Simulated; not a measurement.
# Cd2SeS: the cost of one run

Program: an electronic-structure code. Level of theory: DFT LDA, scalar-relativistic, plane waves, PAW. These are calculated values, not measurements.

1 further run of the same task is left out (it didn't finish).

### Step 1. The starting structure

The structure is trigonal, space group P3m1 (No. 156). Conventional cell: a = 4.298 Å, b = 4.298 Å, c = 7.008 Å, α = 90.00°, β = 90.00°, γ = 120.00°. Cd (site symmetry 3m) has 1 S at 2.58 Å and 3 Se at 2.66 Å as nearest neighbours. Cd (site symmetry 3m) is surrounded by 3 S at 2.60 Å and 1 Se at 2.69 Å. Se (site symmetry 3m) has 4 Cd at 2.66 to 2.69 Å as nearest neighbours. Around S (site symmetry 3m) lie 4 Cd at 2.58 to 2.60 Å.

Structure file:

```cif
data_structure
_symmetry_space_group_name_H-M 'P3m1'
_symmetry_Int_Tables_number 156
_cell_length_a 4.2977
_cell_length_b 4.2977
_cell_length_c 7.0079
_cell_angle_alpha 90.000
_cell_angle_beta 90.000
_cell_angle_gamma 120.000
_cell_volume 112.09
loop_
_atom_site_label
_atom_site_type_symbol
_atom_site_symmetry_multiplicity
_atom_site_Wyckoff_symbol
_atom_site_fract_x
_atom_site_fract_y
_atom_site_fract_z
_atom_site_occupancy
Cd1 Cd 1 a 0.00000 0.00000 0.49023 1
Cd2 Cd 1 b 0.33333 0.66667 0.00964 1
Se1 Se 1 b 0.33333 0.66667 0.62575 1
S1 S 1 a 0.00000 0.00000 0.12238 1
```

Source of the structure: the Materials Project (structure only).

### Step 2. Quick check of gap, pressure and forces

Input file input.yaml:

```yaml
crystal:
  lattice:
    - [4.2976524075, 0.0, 0.0]
    - [-2.1488262038, 3.7218761616, 0.0]
    - [0.0, 0.0, 7.0078730001]
  atoms:
    - { symbol: Cd, position: [0.0, 0.0, 0.490227] }
    - { symbol: Cd, position: [0.33333333, 0.66666667, 0.009644] }
    - { symbol: Se, position: [0.33333333, 0.66666667, 0.625746] }
    - { symbol: S, position: [0.0, 0.0, 0.122382] }
basis:
  ecutwfc: 420
kpoints:
  mp_grid: { grid: [6, 6, 4] }
hamiltonian:
  xc: lda
scf:
  occupations: { method: gaussian, width: 0.1 }
output:
  forces: true
  stress: true
  eigenvalues: true
```

The run is started by

```sh
$ dft run input.yaml --threads 1 --pin off --max-ram 1228MiB --backend cpu --events-out ev --progress --plain --runs-dir out
```

What time and memory should one allow on 1 thread of an x86-64 CPU, shared host?

About 8.2 s, with a peak of 0.43 GiB.
